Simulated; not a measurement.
# Ta2C (P-3m1): reference runs

How does Ta2C come out in PBEsol? The cell is run as given and disturbed.

Everything below comes from runs of the program. Logs are shortened: lines on timing, memory, paths and dates and some standing lists are left out, and cuts for length are marked.

### Step 1. The structure

Symmetry: P-3m1, No. 164, trigonal system. Conventional cell: a = 3.106 Å, b = 3.106 Å, c = 4.946 Å, α = 90.00°, β = 90.00°, γ = 120.00°. Around Ta (site symmetry 3m) lie 3 C at 2.18 Å. Around C (site symmetry -3m) lie 6 Ta at 2.18 Å.

### Step 2. Single point, PBEsol

input.yaml reads:

```yaml
crystal:
  lattice:
    - [3.1059, 0.0, 0.0]
    - [-1.55295, 2.6897883016, 0.0]
    - [0.0, 0.0, 4.9464]
  atoms:
    - { symbol: Ta, position: [0.6666666667, 0.3333333333, 0.74799] }
    - { symbol: Ta, position: [0.3333333333, 0.6666666667, 0.25201] }
    - { symbol: C, position: [0.0, 0.0, 0.0] }
kpoints:
  mp_grid: { grid: [10, 10, 6] }
scf:
  occupations: { method: fermi_dirac, width: 0.05 }
hamiltonian:
  xc: pbesol
  pseudopotentials: { kind: all_electron, lapw: { basis_error: 0.001 } }
output:
  forces: true
  stress: true
  eigenvalues: true
  populations: true
```

Potentials or basis: all-electron LAPW, scalar-relativistic.

On the command line:

```
> dft run input.yaml --threads 2 --pin off --max-ram 8192MiB --backend cpu --events-out ev --progress --plain --runs-dir out
```

What it wrote:

```text
Warning: RAYON_NUM_THREADS=2 ignored (pool sized by the plan → 2); use --threads N
Ta: projections on atomic orbitals take those of the free atom 1s2 2s2 2p6 3s2 3p6 3d10 4s2 4p6 4d10 4f14 5s2 5p6 5d3 6s2, of charge +0.00 (hamiltonian.pseudopotentials.projection_atoms)
C: projections on atomic orbitals take those of the free atom 1s2 2s2 2p2, of charge +0.00 (hamiltonian.pseudopotentials.projection_atoms)
LAPW: plane waves up to 9.490 Å⁻¹, error target 1.0e-3 eV per atom; small_component_spin mean_spin; C in spheres of 0.893 Å, 6 of its electrons in bands, Dirac shells []; Ta in spheres of 1.291 Å, 43 of its electrons in bands, Dirac shells [] (how accurate: hamiltonian.pseudopotentials.lapw.basis_error, Limitations)
Engine: dft, aarch64-unknown-linux-gnu
Pseudopotentials: kind: all_electron
Pseudopotential: Ta, LAPW, valence charge 43, lapw/all_electron/scalar/gaussian/Ta, Koelling and Harmon's equation, gaussian nucleus
Pseudopotential: C, LAPW, valence charge 6, lapw/all_electron/scalar/gaussian/C, Koelling and Harmon's equation, gaussian nucleus
Functional definition: PBEsol
  exchange = pbesol_x
  correlation = pbesol_c
Crystal: 3 atoms, lattice volume = 41.323 Å³
Basis set: ecut = 343.1634985597556 eV, 603 PW (Γ), exchange–correlation at level 2
Bands: 56, of which v1, the nominal top of the filled ones, is band 46 counted from 1 (45 counted from 0)
Symmetry: 12 space group operations
Space group: P-3m1 (ITA 164), of the structure as read, at distance tolerance 3.5e-5 Å
k-points: 72 of 600
Non-local potential: Ta, projectors of the file, none
Non-local potential: C, projectors of the file, none
Initial density: superposition of atomic densities (chi_scale 0.1, normalization cell, long waves kept (reshape's long-wave potential 0.05 eV rms))
Initial wavefunctions: plane waves of lowest kinetic energy (no species holds an atomic orbital)
Functional: x = pbesol(κ = 0.804, μ = 0.12345679012345678), c = pbesol(β = 0.046)
iter 1 solved again at ethr=7.37e-3 eV; its pass at ethr=1.00e-1 eV (dr2=6.78e0 eV) is discarded
SCF iter   1: F=—  HF=-849923.618388 eV  |F-HF|=—  |Δ(HF+E_count)|=         —  Δρ=1.02e-1  dr2=6.78e0  ethr=7.37e-3  ⟨swp⟩=2.0  Hψ=24507  notcnv=0
preconditioner: auto → Kerker (q_TF=auto, 3.118 Å⁻¹)  [metal: Δε(μ)=0.036 eV  Ē_g=23.728 eV  σ=0.050 eV  W_gap=0.18  n_scr=22 (ndim 8)  ℏωp=42.4 eV  f_vac=0.000  D(μ)=1.35/eV (n_scr^D=8)]
SCF iter   2: F=—  HF=-849921.507711 eV  |F-HF|=—  |Δ(HF+E_count)|=    2.11e0  Δρ=3.29e-2  dr2=7.15e-1  ethr=7.37e-3  ⟨swp⟩=2.9  Hψ=12422  notcnv=0
SCF iter   3: F=—  HF=-849921.416900 eV  |F-HF|=—  |Δ(HF+E_count)|=         —  Δρ=2.32e-2  dr2=3.73e-1  ethr=7.78e-4  ⟨swp⟩=2.0  Hψ=12345  notcnv=0
the basis was enlarged: its passes take 440.2 KiB over the memory plan, 2 of 2 planned eigensolver slots
SCF iter   4: F=—  HF=-849921.378524 eV  |F-HF|=—  |Δ(HF+E_count)|=   3.84e-2  Δρ=9.72e-3  dr2=7.11e-2  ethr=4.05e-4  ⟨swp⟩=2.0  Hψ=11761  notcnv=0
iter 5 solved again at ethr=4.54e-6 eV; its pass at ethr=7.73e-5 eV (dr2=4.17e-3 eV) is discarded
SCF iter   5: F=—  HF=-849921.346825 eV  |F-HF|=—  |Δ(HF+E_count)|=   3.17e-2  Δρ=3.02e-3  dr2=4.17e-3  ethr=4.54e-6  ⟨swp⟩=2.0  Hψ=20758  notcnv=0
SCF iter   6: F=—  HF=-849921.346897 eV  |F-HF|=—  |Δ(HF+E_count)|=   7.16e-5  Δρ=1.13e-3  dr2=7.04e-4  ethr=4.54e-6  ⟨swp⟩=2.0  Hψ=11837  notcnv=0
SCF iter   7: F=—  HF=-849921.346831 eV  |F-HF|=—  |Δ(HF+E_count)|=   6.64e-5  Δρ=3.15e-4  dr2=6.16e-5  ethr=7.65e-7  ⟨swp⟩=2.0  Hψ=11837  notcnv=0
SCF iter   8: F=—  HF=-849921.346808 eV  |F-HF|=—  |Δ(HF+E_count)|=   2.26e-5  Δρ=7.23e-5  dr2=2.33e-6  ethr=6.69e-8  ⟨swp⟩=3.0  Hψ=12065  notcnv=0
SCF iter   9: F=—  HF=-849921.346807 eV  |F-HF|=—  |Δ(HF+E_count)|=   9.08e-7  Δρ=3.69e-5  dr2=5.88e-7  ethr=2.53e-9  ⟨swp⟩=2.0  Hψ=11837  notcnv=0
SCF iter  10: F=—  HF=-849921.346807 eV  |F-HF|=—  |Δ(HF+E_count)|=   9.64e-8  Δρ=1.77e-5  dr2=1.37e-7  ethr=6.39e-10  ⟨swp⟩=3.0  Hψ=12093  notcnv=0
SCF iter  11: F=-849921.346807 eV  HF=-849921.346807 eV  |F-HF|=8.38e-9  |Δ(HF+E_count)|=   5.11e-8  Δρ=4.05e-6  dr2=9.18e-9  ethr=1.49e-10  ⟨swp⟩=2.0  Hψ=11837  notcnv=0
SCF 1 converged in 11 iterations: F = -849921.346807 eV  dr2 = 9.18e-9
SCF converged after 11 iterations
Free energy (F): -849921.346807 eV
Harris-Foulkes:  -849921.346807 eV  (|F-HF|=8.38e-9)
Internal energy: -849921.339810 eV  (E = F + TS)
E sigma→0 (E₀):  -849921.343308 eV
Entropy (-TS):   -0.006997 eV (-2.332 meV/atom)
Fermi energy:    23.784095 eV
--- Per-component energies (eV) ---
  E_band       = -8700.496337
  E_kinetic    = 948534.495065
  E_xc         = -17136.333483
  E_electrostatic = -1781319.501392  (all electrons and nuclei)
  E_smearing   = -0.006997  (= −TS)
  E_closure    = 0.000000  (closes the sum)
  E_atoms      = -849888.786370  (free atoms, spherical and without spin; not in F)
  Σ components = -849921.346807   (vs F -849921.346807, Δ=0.00e0)
  Basis errors (estimates in eV, not in F): energy 3.8e-4 per atom: plane waves 3.5e-4 (1.9e-4 summed), levels above the bands 2.7e-105, relativity 4.1e-8, radial functions 3.3e-5, core shells 3.3e-7; eigenvalues (radial functions only) 8.0e-6; not estimated: angular momenta, meshes, grids; target (lapw.basis_error) 1.0e-3; muffin-tin radii C 0.893 Å, Ta 1.291 Å
--- Forces (eV/Å), atoms counted from 1 ---
  atom   1  Ta     0.00000000    -0.00000000     0.00150397
  atom   2  Ta     0.00000000     0.00000000    -0.00150397
  atom   3  C      0.00000000     0.00000000     0.00000000
  max |Σ_I F_I| component: 5.55e-17 eV/Å
--- Stress (GPa, compression-positive) ---
       -2.884039       0.000000       0.000000
        0.000000      -2.884039      -0.000000
        0.000000      -0.000000      -3.742080
  P = ⅓ Tr σ = -3.1701 GPa (-31.701 kbar)
--- Band table (eV; the first three rows and the last of 72) ---
  k-point 0: bands = ["-370.9345", "-370.9345", "-370.9345", "-370.9345", "-370.9220", "-370.9220", "-240.4107", "-192.7185", "-192.7185", "-192.7185", "-192.7185", "-192.7009", "-192.7009", "-192.7009", "-192.7009", "-192.7007", "-192.7007", "-44.0135", "-43.9458", "-11.0083", "-10.3202", "-10.3202", "-10.2086", "-10.2086", "-10.1307", "4.1803", "4.1857", "4.2032", "4.2032", "4.2035", "4.2159", "4.2159", "4.2238", "4.2238", "4.2299", "4.2356", "4.2378", "4.2447", "4.2447", "10.8173", "16.9281", "20.1731", "20.1731", "20.7495", "23.7371", "24.2639", "24.2639", "24.8855", "24.8855", "26.1402", "26.1402", "26.6533", "31.1496", "32.4177", "32.4177", "34.3120"]
  k-point 1: bands = ["-370.9345", "-370.9345", "-370.9345", "-370.9345", "-370.9220", "-370.9220", "-240.4107", "-192.7185", "-192.7185", "-192.7185", "-192.7185", "-192.7009", "-192.7009", "-192.7009", "-192.7009", "-192.7007", "-192.7007", "-44.0090", "-43.9504", "-10.9536", "-10.3128", "-10.3128", "-10.2160", "-10.2160", "-10.1930", "4.1796", "4.1849", "4.2007", "4.2007", "4.2060", "4.2129", "4.2129", "4.2281", "4.2281", "4.2288", "4.2357", "4.2376", "4.2461", "4.2461", "10.9297", "16.7325", "20.1069", "20.1069", "20.9244", "23.4388", "24.0170", "24.0170", "25.1780", "25.1780", "26.5355", "26.5355", "27.0494", "30.3405", "31.7560", "31.7560", "35.2180"]
  k-point 2: bands = ["-370.9345", "-370.9345", "-370.9345", "-370.9345", "-370.9220", "-370.9220", "-240.4107", "-192.7185", "-192.7185", "-192.7185", "-192.7185", "-192.7009", "-192.7009", "-192.7009", "-192.7009", "-192.7007", "-192.7007", "-43.9966", "-43.9628", "-10.8024", "-10.3591", "-10.2927", "-10.2927", "-10.2363", "-10.2363", "4.1791", "4.1826", "4.1982", "4.1982", "4.2066", "4.2066", "4.2119", "4.2253", "4.2361", "4.2364", "4.2364", "4.2372", "4.2470", "4.2470", "11.1742", "16.3304", "19.9873", "19.9873", "21.4004", "22.8108", "23.6365", "23.6365", "25.9994", "25.9994", "27.1172", "27.1172", "27.7484", "29.3427", "30.4508", "30.4508", "35.1912"]
  k-point 71: bands = ["-370.9345", "-370.9345", "-370.9345", "-370.9345", "-370.9220", "-370.9220", "-240.4107", "-192.7185", "-192.7185", "-192.7185", "-192.7185", "-192.7009", "-192.7009", "-192.7009", "-192.7009", "-192.7007", "-192.7007", "-43.9394", "-43.9393", "-10.8553", "-10.8425", "-10.6782", "-10.6460", "-10.2893", "-10.2879", "4.1964", "4.1967", "4.2067", "4.2145", "4.2164", "4.2168", "4.2174", "4.2202", "4.2205", "4.2228", "4.2246", "4.2257", "4.2381", "4.2402", "12.7603", "17.9101", "18.2192", "19.6014", "22.2920", "22.5379", "22.6536", "24.7752", "25.7207", "26.9359", "28.4608", "29.1450", "30.6914", "31.2780", "31.7951", "32.3636", "35.6137"]
--- Löwdin populations: 3 sites ---
  site symbol       q [e]
     0     Ta     72.5586
     1     Ta     72.5586
     2      C      6.7057
  spilling = 0.001165 (of n_electrons = 152.000000)
```

It took 42 s on 2 threads of Arm Neoverse V1, shared host; peak memory 0.61 GiB.

What came out:

```
Free energy            : -849921.3468 eV
Pressure               : -3.2 GPa
Band gap on the k mesh : none (metal or under the smearing width)
Loewdin charges        : Ta +0.44; C -0.71 e
```

Caveat: the atomic charges don't sum to the cell's charge.

### Step 3. Single point, PBEsol (atoms moved at random, drawn with an rms of 0.05 Å)

Edit input.yaml of step 2 so:

```diff
@@ -6,5 +6,5 @@
   atoms:
-    - { symbol: Ta, position: [0.6666666667, 0.3333333333, 0.74799] }
-    - { symbol: Ta, position: [0.3333333333, 0.6666666667, 0.25201] }
-    - { symbol: C, position: [0.0, 0.0, 0.0] }
+    - { symbol: Ta, position: [0.678654, 0.341423, 0.751769] }
+    - { symbol: Ta, position: [0.329861, 0.666212, 0.259168] }
+    - { symbol: C, position: [0.010999, -0.00045, 0.005995] }
 kpoints:
```

Potentials or basis: all-electron LAPW, scalar-relativistic.

On the command line:

```
> dft run input.yaml --threads 2 --pin off --max-ram 8192MiB --backend cpu --events-out ev --progress --plain --runs-dir out
```

What it wrote:

```text
Warning: RAYON_NUM_THREADS=2 ignored (pool sized by the plan → 2); use --threads N
Ta: projections on atomic orbitals take those of the free atom 1s2 2s2 2p6 3s2 3p6 3d10 4s2 4p6 4d10 4f14 5s2 5p6 5d3 6s2, of charge +0.00 (hamiltonian.pseudopotentials.projection_atoms)
C: projections on atomic orbitals take those of the free atom 1s2 2s2 2p2, of charge +0.00 (hamiltonian.pseudopotentials.projection_atoms)
LAPW: plane waves up to 9.630 Å⁻¹, error target 1.0e-3 eV per atom; small_component_spin mean_spin; C in spheres of 0.879 Å, 6 of its electrons in bands, Dirac shells []; Ta in spheres of 1.277 Å, 43 of its electrons in bands, Dirac shells [] (how accurate: hamiltonian.pseudopotentials.lapw.basis_error, Limitations)
[... 1 set-up line as earlier in the session ...]
[... 63 lines left out ...]
  k-point 2: bands = ["-370.9357", "-370.9340", "-370.9325", "-370.9293", "-370.9219", "-370.9174", "-240.4110", "-192.7196", "-192.7184", "-192.7161", "-192.7142", "-192.7022", "-192.7008", "-192.6993", "-192.6988", "-192.6965", "-192.6941", "-43.9940", "-43.9597", "-10.7958", "-10.3568", "-10.2911", "-10.2873", "-10.2354", "-10.2280", "4.1804", "4.1850", "4.2002", "4.2008", "4.2085", "4.2095", "4.2138", "4.2282", "4.2361", "4.2378", "4.2387", "4.2407", "4.2496", "4.2499", "11.1998", "16.3403", "20.0219", "20.0797", "21.3826", "22.8117", "23.6251", "23.6720", "25.9211", "26.0785", "27.0242", "27.1651", "27.7426", "29.3714", "30.3260", "30.5108", "35.1353"]
  k-point 303: bands = ["-370.9357", "-370.9340", "-370.9325", "-370.9293", "-370.9219", "-370.9174", "-240.4110", "-192.7195", "-192.7184", "-192.7161", "-192.7142", "-192.7022", "-192.7008", "-192.6993", "-192.6988", "-192.6965", "-192.6941", "-43.9421", "-43.9387", "-10.9726", "-10.9471", "-10.4070", "-10.3955", "-10.3600", "-10.3460", "4.1978", "4.1990", "4.2018", "4.2049", "4.2116", "4.2156", "4.2199", "4.2243", "4.2267", "4.2284", "4.2377", "4.2380", "4.2388", "4.2457", "12.5038", "17.0398", "19.1791", "20.2735", "21.2402", "22.5803", "22.7942", "25.1765", "25.2815", "28.0777", "28.5750", "28.7127", "28.8656", "31.4713", "32.3040", "33.1211", "35.2997"]
--- Löwdin populations: 3 sites ---
  site symbol       q [e]
     0     Ta     72.5584
     1     Ta     72.5578
     2      C      6.7071
  spilling = 0.001162 (of n_electrons = 152.000000)
```

populations.tsv:

```text
# site	symbol	l	j	q
# orbitals = lowdin
# n_electrons = 152.000000
# spilling = 0.001162
# projection_atom_Ta: 1s2 2s2 2p6 3s2 3p6 3d10 4s2 4p6 4d10 4f14 5s2 5p6 5d3 6s2
# projection_atom_C: 1s2 2s2 2p2
0	Ta	0_1S	-	1.999999
0	Ta	0_2S	-	1.999980
0	Ta	0_3S	-	1.999754
0	Ta	0_4S	-	1.997430
0	Ta	0_5S	-	1.957683
0	Ta	0_6S	-	0.705272
0	Ta	1_2P	-	6.000000
0	Ta	1_3P	-	5.999998
0	Ta	1_4P	-	5.999909
0	Ta	1_5P	-	5.986521
0	Ta	2_3D	-	9.999999
0	Ta	2_4D	-	9.999942
0	Ta	2_5D	-	3.913808
0	Ta	3_4F	-	13.998137
1	Ta	0_1S	-	1.999999
1	Ta	0_2S	-	1.999980
1	Ta	0_3S	-	1.999753
1	Ta	0_4S	-	1.997419
1	Ta	0_5S	-	1.957508
1	Ta	0_6S	-	0.704702
1	Ta	1_2P	-	6.000000
1	Ta	1_3P	-	5.999998
1	Ta	1_4P	-	5.999908
1	Ta	1_5P	-	5.986311
1	Ta	2_3D	-	9.999999
1	Ta	2_4D	-	9.999942
1	Ta	2_5D	-	3.914193
1	Ta	3_4F	-	13.998118
2	C	0_1S	-	1.993993
2	C	0_2S	-	1.289451
2	C	1_2P	-	3.423689
```

Run time: 5.8 min. Hardware: 2 threads of Arm Neoverse V1, shared host; peak memory 1.6 GiB.

Results:

```
Free energy            : -849921.3322 eV
Pressure               : -3.6 GPa
Largest force          : 0.542 eV/Å
Band gap on the k mesh : none (metal or under the smearing width)
Loewdin charges        : Ta +0.44; C -0.71 e
```

Forces on the atoms (eV/Å):
```
Ta   0.067 -0.221  0.259
Ta   0.425  0.000 -0.206
C   -0.492  0.221 -0.053
```

Caveat: the atomic charges don't sum to the cell's charge. Spin-orbit coupling is left out, which matters for the levels of Ta.
